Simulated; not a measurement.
Two states of SrFeO2

```
Sr Fe O
1.0
     4.02239    0.00000    3.50208
     0.00000    4.02239    0.00000
     4.02239    0.00000   -3.50208
Sr Fe O
2 2 4
Direct
  0.00000 0.50000 0.50000
  0.50000 0.50000 0.00000
  0.00000 0.00000 0.00000
  0.50000 0.00000 0.50000
  0.25000 0.00000 0.25000
  0.75000 0.00000 0.75000
  0.00000 0.50000 0.00000
  0.50000 0.50000 0.50000
```

Level: PBE, with U_eff = 2.56 eV on Fe d (all-electron-ortho-atomic projectors); 420 eV; 4×5×4 Γ-centred mesh; fermi-dirac occupations (width 0.1 eV); the program, fixed geometry.

State A: Fe3 up, Fe4 up (collinear spin). State B: Fe3 down, Fe4 up (collinear spin).

Problem. Compare the two self-consistent states.

Solution. State B is lower by 20.3 meV an atom at zero smearing; in free energy at this smearing B lies -18.3 meV an atom from A.

```csv
state,free energy (meV/atom),largest moment in a small sphere (μB),net moment (μB/cell),gap on mesh (eV),pressure (GPa),largest force (eV/Å)
A,18.3,3.27,7.77,metal,0.5,0.00
B,0.0,3.29,0.00,0.39,0.9,0.00
```

Origin: a database entry at a rescaled volume. Caveats: the mesh misses a band edge that the path finds; gaps of Fe, Co and Ni magnets come out low on these datasets; another magnetic order, which this cell may not hold, can open a gap; the k mesh is coarse if the cell is a metal.

Cost: of two timed runs behind this (inputs of 8 atoms), the shorter took 51 s of wall time and the longer 1.7 min, on one thread (processor not recorded). The program was a development build.
